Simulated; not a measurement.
## Sr2BBrN2: consecutive steps of a trajectory

All numbers below come from an electronic-structure code, DFT PBEsol, scalar-relativistic, plane waves, PAW. The runs took a 420 eV cutoff, a shifted (0.5, 0.5, 0.0 steps) 2×2×1 mesh and Fermi–Dirac smearing (0.069 eV). The mesh is coarse. No spin polarisation.

18 atoms, starting at 1.02 times the perfect crystal's volume (space group R-3m, the cell as given, not relaxed at this level); Langevin thermostat and barostat at 800 K (friction 0.02 fs⁻¹), target pressure 0 GPa; 60 steps of 1.5 fs. The run is short and not equilibrated. The steps keep the starting cell's plane waves.

Positions in Å, velocities in 0.01 Å/fs, forces in eV/Å; dE is the potential energy from the first frame shown.

```xyz
18
Lattice="0.0000 -7.1555 0.0000 6.1969 -3.5778 0.0000 0.0000 -2.3852 8.8573" Properties=species:S:1:pos:R:3:v100:R:3:forces:R:3 pbc="T T T" time_fs=60.00 dE_eV=0.0000 T_K=797
Sr    4.2222   -7.2312    6.5031    0.2520    0.3905   -0.3762   -0.2742    0.4252    0.4002
Sr    1.8944   -3.7329    6.6459   -0.1208    0.0516    0.1677    1.0704    0.5162   -0.1472
Sr   -0.0316   -7.1987    6.7049    0.0723   -0.4145   -0.0344    0.0996   -0.3008   -0.8597
Sr    3.8948   -9.4643    2.2900   -0.2468   -0.2438   -0.3986    1.0192   -0.3340    0.1809
Sr    2.1670   -6.0453    2.2686   -0.0579    0.1887    0.1076   -0.4336    0.5216    0.2176
Sr    6.1194   -6.1101    2.3236    0.4496    0.1427    0.1423    0.7115    0.8201   -0.0986
B     4.0878   -4.7419    4.3672   -0.4947    0.4900    0.0167    1.4033    0.3380   -1.1313
B     2.1671   -8.4524    4.6149   -0.5596   -0.0831   -0.0142   -0.2474    0.3390    1.2560
B     0.1388   -4.7714    4.4918   -1.3678    1.2634   -0.5578   -0.4578   -0.7370   -0.7220
Br    4.1786   -7.1516   -0.0629    0.1988    0.5053   -0.0869   -0.0966    0.0338    0.4020
Br    2.1069   -3.5608   -0.1996   -0.0403   -0.0515   -0.2379    0.0236   -0.0357    0.7042
Br   -0.0077    0.3608    0.1131   -0.1710    0.1108    0.7676    0.0099   -0.6690   -0.0348
N     4.3449   -4.6323    2.9910   -0.8382   -0.6530    0.7641   -1.6805   -0.5046    1.6958
N     1.9780   -8.2308    3.3430   -0.6605   -0.1358   -0.8835   -0.0537   -0.3618   -3.1153
N     6.4142   -8.3545    3.1863    0.4553   -0.4696   -1.0939   -0.0127    0.2856   -2.3920
N     4.1135   -4.8151    5.7152   -0.6992    0.4366    0.0057   -0.4722   -0.0210   -0.2109
N     2.3299   -8.5154    5.9287   -1.2173   -0.5660    1.3870   -0.8069   -0.4447    1.1440
N    -0.0614   -4.9205    5.7699   -0.3706   -0.0293    0.0285    0.1982    0.1292    2.7111
18
Lattice="0.0000 -7.1520 0.0000 6.1938 -3.5760 0.0000 0.0000 -2.3840 8.8530" Properties=species:S:1:pos:R:3:v100:R:3:forces:R:3 pbc="T T T" time_fs=61.50 dE_eV=-0.1546 T_K=870
Sr    4.2236   -7.2217    6.4949    0.2112    0.3994   -0.2835   -0.3971    0.4180    0.4273
Sr    1.8920   -3.7309    6.6456   -0.0744   -0.0384    0.2412    1.0632    0.4682   -0.1363
Sr   -0.0304   -7.2006    6.7005    0.0749   -0.3119   -0.1169    0.0708   -0.2783   -0.8455
Sr    3.8894   -9.4633    2.2832   -0.2129   -0.2353   -0.3516    1.0393   -0.3484    0.1646
Sr    2.1656   -6.0393    2.2691    0.0096    0.2148    0.1038   -0.3952    0.5142    0.1753
Sr    6.1233   -6.1051    2.3241    0.4758    0.1305    0.0679    0.6295    0.8548   -0.1330
B     4.0786   -4.7311    4.3618   -0.4706    0.6195   -0.4105    1.3030    0.1912   -0.5250
B     2.1574   -8.4482    4.6127   -0.5903    0.0976    0.0365   -0.2683    0.3679    1.4772
B     0.1176   -4.7497    4.4810   -1.4472    1.2946   -0.5945   -0.3186   -0.9571   -0.7932
Br    4.1795   -7.1405   -0.0639    0.1945    0.5099   -0.0563   -0.0956    0.0264    0.4100
Br    2.1061   -3.5595   -0.2028    0.0722   -0.0085   -0.2004    0.0260   -0.0426    0.7259
Br   -0.0103    0.3629    0.1246   -0.1799    0.1839    0.7700   -0.0025   -0.6737   -0.0611
N     4.3290   -4.6408    3.0008   -0.9907   -0.7833    0.7110   -1.5251   -0.3828    1.1208
N     1.9681   -8.2298    3.3251   -0.5259   -0.2757   -1.2381    0.1088   -0.5177   -2.1105
N     6.4158   -8.3576    3.1661    0.1652   -0.4869   -1.3495   -0.1731    0.3707   -1.6678
N     4.1006   -4.8066    5.7131   -0.7407    0.3837    0.0847   -0.4407   -0.0004   -0.2606
N     2.3100   -8.5189    5.9496   -1.2942   -0.4493    1.7259   -0.8637   -0.2455   -0.0645
N    -0.0673   -4.9168    5.7682   -0.4234    0.1989    0.0858    0.2393    0.2350    2.0962
18
Lattice="0.0000 -7.1485 0.0000 6.1908 -3.5743 0.0000 0.0000 -2.3828 8.8486" Properties=species:S:1:pos:R:3:v100:R:3:forces:R:3 pbc="T T T" time_fs=63.00 dE_eV=-0.2448 T_K=858
Sr    4.2246   -7.2115    6.4876    0.2005    0.4879   -0.2738   -0.5178    0.4215    0.4615
Sr    1.8897   -3.7301    6.6466   -0.1123   -0.0904    0.3149    1.0551    0.4299   -0.1273
Sr   -0.0292   -7.2016    6.6956    0.0877   -0.2860   -0.0919    0.0327   -0.2578   -0.8206
Sr    3.8850   -9.4619    2.2768   -0.1235   -0.1975   -0.3492    1.0678   -0.3654    0.1439
Sr    2.1649   -6.0341    2.2702    0.0375    0.0909    0.1950   -0.3627    0.5164    0.1217
Sr    6.1277   -6.1001    2.3243    0.5137    0.1329    0.1113    0.5470    0.8770   -0.1752
B     4.0702   -4.7201    4.3545   -0.3868    0.5342   -0.2240    1.1690    0.0232    0.3055
B     2.1439   -8.4421    4.6104   -1.0627    0.1579   -0.0367   -0.2690    0.3872    1.6235
B     0.0964   -4.7317    4.4704   -1.3599    0.7879   -0.5392   -0.1652   -1.1734   -0.9000
Br    4.1803   -7.1306   -0.0641    0.1803    0.3421    0.0223   -0.0948    0.0217    0.4161
Br    2.1062   -3.5578   -0.2052    0.0797    0.0020   -0.1342    0.0258   -0.0520    0.7488
Br   -0.0135    0.3657    0.1356   -0.2415    0.2231    0.7014   -0.0126   -0.6796   -0.0871
N     4.3129   -4.6522    3.0099   -0.8578   -1.0283    0.6621   -1.3472   -0.2469    0.4557
N     1.9611   -8.2288    3.3029   -0.2774   -0.1363   -1.4466    0.2510   -0.6809   -1.0059
N     6.4131   -8.3612    3.1445   -0.1103   -0.5403   -1.2847   -0.3461    0.4567   -0.8878
N     4.0853   -4.7992    5.7123   -1.0278    0.2938    0.1663   -0.3933    0.0448   -0.4396
N     2.2891   -8.5196    5.9732   -1.3436   -0.1835    1.7581   -0.9293   -0.0470   -1.2908
N    -0.0741   -4.9104    5.7676   -0.4905    0.3322    0.1852    0.2896    0.3248    1.4574
18
Lattice="0.0000 -7.1444 0.0000 6.1872 -3.5722 0.0000 0.0000 -2.3815 8.8435" Properties=species:S:1:pos:R:3:v100:R:3:forces:R:3 pbc="T T T" time_fs=64.50 dE_eV=-0.2700 T_K=862
Sr    4.2241   -7.1997    6.4789    0.0469    0.5349   -0.3784   -0.6373    0.4114    0.4933
Sr    1.8869   -3.7286    6.6457   -0.1127   -0.0052    0.0880    1.0364    0.3815   -0.1128
Sr   -0.0283   -7.2013    6.6908    0.0284   -0.2341   -0.0277   -0.0146   -0.2361   -0.7929
Sr    3.8811   -9.4591    2.2701   -0.0917   -0.1546   -0.3689    1.0921   -0.3885    0.1328
Sr    2.1633   -6.0289    2.2713   -0.0742    0.1308    0.1285   -0.3282    0.5182    0.0705
Sr    6.1315   -6.0945    2.3243    0.4679    0.1427    0.0706    0.4676    0.8816   -0.2152
B     4.0625   -4.7105    4.3485   -0.3406    0.3675   -0.1905    1.0119   -0.1224    0.9975
B     2.1246   -8.4367    4.6096   -1.3518   -0.0797    0.2785   -0.2338    0.4199    1.5230
B     0.0747   -4.7200    4.4584   -1.5135    0.3866   -0.7065   -0.0231   -1.3549   -0.7810
Br    4.1801   -7.1216   -0.0647    0.1187    0.3071   -0.1064   -0.0964    0.0199    0.4202
Br    2.1063   -3.5569   -0.2071    0.0971   -0.1526   -0.1276    0.0247   -0.0583    0.7669
Br   -0.0174    0.3689    0.1467   -0.2855    0.2317    0.7849   -0.0215   -0.6882   -0.1160
N     4.2976   -4.6656    3.0184   -0.8455   -1.1078    0.6704   -1.1686   -0.1161   -0.2109
N     1.9551   -8.2270    3.2802   -0.3602   -0.2637   -1.2767    0.3485   -0.8325    0.0470
N     6.4064   -8.3658    3.1253   -0.3073   -0.7118   -1.0118   -0.5038    0.5375   -0.3241
N     4.0659   -4.7935    5.7093   -1.2507    0.1006   -0.1247   -0.3221    0.0966   -0.4817
N     2.2660   -8.5189    5.9940   -1.5615   -0.3693    1.4168   -0.9692    0.1288   -2.2226
N    -0.0818   -4.9037    5.7678   -0.5325    0.1932    0.2439    0.3377    0.4017    0.8062
18
Lattice="0.0000 -7.1406 0.0000 6.1840 -3.5703 0.0000 0.0000 -2.3802 8.8389" Properties=species:S:1:pos:R:3:v100:R:3:forces:R:3 pbc="T T T" time_fs=66.00 dE_eV=-0.2568 T_K=882
Sr    4.2211   -7.1885    6.4706   -0.1412    0.4458   -0.2763   -0.7387    0.3906    0.5170
Sr    1.8845   -3.7263    6.6439   -0.0765    0.0500    0.1340    1.0036    0.3139   -0.0962
Sr   -0.0283   -7.2012    6.6866   -0.0268   -0.2606   -0.0704   -0.0666   -0.2100   -0.7626
Sr    3.8772   -9.4569    2.2631   -0.1587   -0.2171   -0.4106    1.1029   -0.4114    0.1301
Sr    2.1602   -6.0235    2.2725   -0.1913    0.1712    0.1900   -0.2815    0.4979    0.0269
Sr    6.1351   -6.0898    2.3235    0.4432    0.0575   -0.0173    0.3875    0.8795   -0.2450
B     4.0591   -4.7035    4.3440    0.1537    0.2342   -0.0694    0.8047   -0.2298    1.6022
B     2.1049   -8.4311    4.6122   -1.1234    0.2320    0.3696   -0.2279    0.4313    1.1974
B     0.0516   -4.7133    4.4441   -1.5578    0.1627   -0.8548    0.1255   -1.5073   -0.3581
Br    4.1790   -7.1130   -0.0668    0.0265    0.3344   -0.1728   -0.0988    0.0179    0.4258
Br    2.1060   -3.5570   -0.2086    0.0057   -0.1140   -0.0810    0.0234   -0.0606    0.7797
Br   -0.0223    0.3721    0.1583   -0.3618    0.2105    0.7794   -0.0295   -0.6965   -0.1484
N     4.2812   -4.6800    3.0264   -1.0232   -1.1420    0.5673   -0.9642   -0.0113   -0.8883
N     1.9482   -8.2269    3.2593   -0.4210   -0.3082   -1.2207    0.4308   -0.9465    1.0121
N     6.4009   -8.3722    3.1091    0.0162   -0.7201   -0.9129   -0.6650    0.6174    0.0135
N     4.0450   -4.7882    5.7053   -1.2445    0.2689   -0.0125   -0.2226    0.1347   -0.4305
N     2.2386   -8.5197    6.0118   -1.9263   -0.3326    1.3433   -0.9407    0.3088   -2.8604
N    -0.0884   -4.8975    5.7694   -0.3594    0.2863    0.3392    0.3573    0.4814    0.0849
18
Lattice="0.0000 -7.1377 0.0000 6.1814 -3.5688 0.0000 0.0000 -2.3792 8.8352" Properties=species:S:1:pos:R:3:v100:R:3:forces:R:3 pbc="T T T" time_fs=67.50 dE_eV=-0.2154 T_K=826
Sr    4.2175   -7.1784    6.4645   -0.1079    0.5028   -0.1800   -0.8207    0.3528    0.5280
Sr    1.8824   -3.7246    6.6432   -0.0984   -0.0249    0.1435    0.9593    0.2548   -0.0878
Sr   -0.0296   -7.2024    6.6821   -0.1544   -0.2929   -0.1548   -0.1122   -0.1770   -0.7230
Sr    3.8733   -9.4560    2.2562   -0.1435   -0.1895   -0.3789    1.1089   -0.4350    0.1315
Sr    2.1567   -6.0180    2.2730   -0.1525    0.2310   -0.0015   -0.2240    0.4698   -0.0035
Sr    6.1387   -6.0870    2.3210    0.3738   -0.0123   -0.1856    0.3134    0.8817   -0.2639
B     4.0616   -4.6976    4.3453    0.3875    0.2863    0.4961    0.5890   -0.2985    1.8194
B     2.0890   -8.4241    4.6158   -0.8794    0.2346    0.3489   -0.2751    0.4065    0.8662
B     0.0262   -4.7104    4.4301   -1.8003   -0.0427   -0.7381    0.3348   -1.6127    0.0385
Br    4.1775   -7.1051   -0.0687    0.0087    0.3354   -0.0847   -0.1008    0.0152    0.4255
Br    2.1053   -3.5579   -0.2098    0.0147   -0.1958   -0.0936    0.0219   -0.0627    0.7880
Br   -0.0277    0.3747    0.1696   -0.3642    0.1613    0.7327   -0.0364   -0.7037   -0.1842
N     4.2671   -4.6938    3.0338   -0.6129   -0.9542    0.5662   -0.7833    0.0612   -1.3318
N     1.9430   -8.2271    3.2408   -0.1571   -0.1826   -1.0264    0.5002   -1.0182    1.8186
N     6.3989   -8.3780    3.0954    0.0598   -0.5071   -0.7286   -0.8472    0.6866    0.2733
N     4.0238   -4.7821    5.7025   -1.3500    0.2812   -0.0302   -0.1014    0.1498   -0.2369
N     2.2062   -8.5199    6.0278   -2.2666   -0.1546    1.1060   -0.8320    0.4795   -3.3374
N    -0.0922   -4.8934    5.7708   -0.1570    0.0044    0.1348    0.3054    0.5498   -0.5205
18
Lattice="0.0000 -7.1347 0.0000 6.1789 -3.5674 0.0000 0.0000 -2.3782 8.8316" Properties=species:S:1:pos:R:3:v100:R:3:forces:R:3 pbc="T T T" time_fs=69.00 dE_eV=-0.1667 T_K=825
Sr    4.2149   -7.1682    6.4594   -0.0193    0.4762   -0.1472   -0.8896    0.2862    0.5308
Sr    1.8810   -3.7239    6.6433    0.0193   -0.0864    0.2208    0.9021    0.2175   -0.0885
Sr   -0.0329   -7.2034    6.6760   -0.2782   -0.2246   -0.2993   -0.1429   -0.1471   -0.6694
Sr    3.8696   -9.4553    2.2490   -0.1429   -0.2322   -0.4615    1.1121   -0.4541    0.1354
Sr    2.1534   -6.0108    2.2719   -0.1680    0.3956   -0.0264   -0.1638    0.4311   -0.0144
Sr    6.1421   -6.0838    2.3180    0.4038    0.0976   -0.0845    0.2448    0.8871   -0.2733
B     4.0650   -4.6899    4.3539    0.2818    0.4835    0.8519    0.4482   -0.3644    1.3476
B     2.0759   -8.4150    4.6182   -0.7656    0.5127    0.2000   -0.3453    0.3379    0.6448
B    -0.0022   -4.7106    4.4173   -1.9746   -0.2410   -0.7113    0.6196   -1.6658    0.3365
Br    4.1755   -7.0974   -0.0703   -0.0565    0.3033   -0.1368   -0.1022    0.0131    0.4187
Br    2.1055   -3.5596   -0.2113    0.1322   -0.2268   -0.1189    0.0176   -0.0664    0.7927
Br   -0.0321    0.3768    0.1801   -0.2320    0.1366    0.6819   -0.0430   -0.7097   -0.2244
N     4.2557   -4.7049    3.0394   -0.6693   -0.7687    0.3477   -0.6747    0.1244   -1.3313
N     1.9399   -8.2276    3.2256   -0.1488   -0.3241   -0.7934    0.5465   -1.0288    2.3887
N     6.3987   -8.3806    3.0850    0.2521   -0.2930   -0.4752   -1.0430    0.7337    0.4497
N     4.0031   -4.7780    5.6999   -1.1930    0.0006    0.0135    0.0052    0.1649    0.1880
N     2.1709   -8.5188    6.0405   -2.3168   -0.1560    0.8973   -0.6655    0.6305   -3.6897
N    -0.0923   -4.8924    5.7705    0.1360   -0.1410    0.1235    0.1739    0.6098   -0.9418
```

Question: What is the next frame? The thermostat's random kicks make it one of many possible.

Answer:
```xyz
18
Lattice="0.0000 -7.1322 0.0000 6.1766 -3.5661 0.0000 0.0000 -2.3774 8.8284" Properties=species:S:1:pos:R:3:v100:R:3:forces:R:3 pbc="T T T" time_fs=70.50 dE_eV=-0.1148 T_K=792
Sr    4.2137   -7.1586    6.4551    0.0646    0.4512   -0.1155   -0.9515    0.2092    0.5302
Sr    1.8806   -3.7245    6.6439    0.0191   -0.1773    0.1800    0.8352    0.2011   -0.0958
Sr   -0.0372   -7.2043    6.6688   -0.3057   -0.2484   -0.3405   -0.1652   -0.1163   -0.6033
Sr    3.8660   -9.4553    2.2418   -0.1451   -0.2287   -0.3987    1.1050   -0.4646    0.1429
Sr    2.1504   -6.0032    2.2716   -0.1263    0.3317    0.1007   -0.1001    0.3815   -0.0273
Sr    6.1462   -6.0790    2.3161    0.4431    0.2526   -0.0535    0.1758    0.8830   -0.2789
B     4.0701   -4.6804    4.3663    0.5921    0.5497    0.9647    0.3497   -0.4566    0.4739
B     2.0625   -8.4054    4.6203   -0.9226    0.3564    0.2919   -0.4040    0.2511    0.4889
B    -0.0281   -4.7161    4.4031   -1.4567   -0.7142   -0.9407    0.8781   -1.6511    0.7443
Br    4.1730   -7.0897   -0.0720   -0.0648    0.3826   -0.0940   -0.1019    0.0089    0.4113
Br    2.1066   -3.5618   -0.2139    0.1177   -0.2420   -0.2447    0.0122   -0.0715    0.7997
Br   -0.0351    0.3783    0.1900   -0.1594    0.0895    0.6475   -0.0502   -0.7136   -0.2645
N     4.2444   -4.7165    3.0430   -0.6350   -1.0065    0.2927   -0.5962    0.2140   -1.0403
N     1.9364   -8.2271    3.2146   -0.2321   -0.0163   -0.5074    0.5797   -1.0149    2.7757
N     6.3998   -8.3814    3.0760    0.1960   -0.2286   -0.5702   -1.2170    0.7496    0.5134
N     3.9845   -4.7771    5.6980   -1.0783   -0.1063    0.0341    0.0917    0.1949    0.7170
N     2.1357   -8.5175    6.0498   -2.2670   -0.0664    0.6226   -0.4858    0.7498   -3.9289
N    -0.0921   -4.8923    5.7699   -0.1214   -0.0808    0.0458    0.0446    0.6456   -1.3584
```

Wall time of the runs with 18 atoms in the input: PBEsol single point, 2.1 s; PBEsol dynamics run, 93 s. They ran on 4 threads (processor not recorded). Launch command: `dft run input.yaml --threads 4 --pin off --max-ram 5120MiB --backend cpu --events-out ev --progress --plain --runs-dir out`. The times give a sense of scale, and aren't a controlled comparison. The program was a development build.
